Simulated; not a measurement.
# Cu2O with Be replacing Cu: what each run costs

Cu2O with Be replacing Cu, cell charge +1. Cell: 24 atoms, space group R-3m, a = 7.379 Å, b = 7.379 Å, c = 7.379 Å, α = 109.47°, β = 109.47°, γ = 109.47°.

All runs are DFT with the program on 1 thread of Arm Neoverse V1 (aarch64; 8 cores open to the job, memory cap 3.0 GiB, no GPU), a shared host.

Task: Rank the runs by wall time, shortest first.
A. single point at relaxed positions, r2SCAN, 500 eV, 3×3×3 k-points, smearing 0.01 eV
B. single point, PBE, 420 eV, 3×3×3 k-points, smearing 0.01 eV
C. relaxation of the ions, PBE, 420 eV, 3×3×3 k-points, smearing 0.01 eV

Result: B (55 s, 0.81 GiB), A (1.9 min, 1.4 GiB), C (3.4 min, 0.85 GiB).
